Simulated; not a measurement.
# TiAl2: the cost of one run

Computed with an electronic-structure code (DFT PBE, scalar-relativistic, plane waves, PAW, unless a step's input says otherwise).

16 further runs of the same task are left out: 16 set aside as unsound or not needed.

## (1) Starting point

Symmetry: Cmmm, No. 65, orthorhombic system. The conventional cell has a = 3.933 Å, b = 12.148 Å, c = 4.008 Å, α = 90.00°, β = 90.00°, γ = 90.00°. Around Ti (site symmetry m2m) lie 10 Al at 2.73 to 2.89 Å and 2 Ti at 3.01 Å. Al (site symmetry mmm) has 4 Ti at 2.73 Å and 8 Al at 2.81 to 2.90 Å as nearest neighbours. Around Al (site symmetry m2m) lie 6 Al at 2.72 to 2.90 Å and 6 Ti at 2.82 to 2.89 Å. Al (site symmetry mmm) has 4 Ti at 2.76 Å and 8 Al at 2.81 to 2.88 Å as nearest neighbours.

Coordinates:

```xyz
6
Lattice="1.9665 -6.0740 0.0000 1.9665 6.0740 0.0000 0.0000 0.0000 4.0075" Properties=species:S:1:pos:R:3 pbc="T T T"
Ti    1.9665   -1.8954    0.0000
Ti    1.9665    1.8954    0.0000
Al    0.0000    0.0000    0.0000
Al    1.9665   -3.9735    2.0038
Al    1.9665    3.9735    2.0038
Al    1.9665    0.0000    2.0038
```

This cell was relaxed beforehand with the same method: volume 15.96 Å³/atom, gap on the mesh none (metal).

## (2) Plan of the line

The energy is mapped over volume and the cell's shape.

The axes are (1) volume per atom: 7 values from 14.04 to 17.87 Å³; (2) stretch along c over the lengths across it, relative to the relaxed cell: 7 values from 0.923 to 1.083.

Nothing else is relaxed (fractional coordinates fixed). Energies count from the relaxed crystal. Points are written as (first, second).

## (3) Point (14.68 Å³, 1.055)

The input, input.yaml:

```yaml
crystal:
  lattice:
    - [1.8788150078, -5.8031086791, 0.0]
    - [1.8788150078, 5.8031086791, 0.0]
    - [0.0, 0.0, 4.0389920707]
  atoms:
    - { symbol: Ti, position: [0.6560238671, 0.3439761329, 0.0] }
    - { symbol: Ti, position: [0.3439761329, 0.6560238671, 0.0] }
    - { symbol: Al, position: [0.0, 0.0, 0.0] }
    - { symbol: Al, position: [0.8270925779, 0.1729074221, 0.5] }
    - { symbol: Al, position: [0.1729074221, 0.8270925779, 0.5] }
    - { symbol: Al, position: [0.5, 0.5, 0.5] }
basis:
  ecutwfc: 520.0
kpoints:
  mp_grid: { grid: [12, 12, 12] }
hamiltonian:
  xc: pbe
  pseudopotentials: { kind: paw, paw: { folder: soft_1 } }
scf:
  occupations: { method: gaussian, width: 0.15 }
output:
  forces: true
  stress: true
  eigenvalues: true
```

Run with:

```
$ dft run input.yaml --threads 4 --pin off --max-ram 8192MiB --backend cpu --events-out ev --progress --plain --runs-dir out
```

What time and memory should one allow on 4 threads of Intel Xeon Platinum 8488C (Sapphire Rapids), shared host?

About 14 s, with a peak of 0.97 GiB.
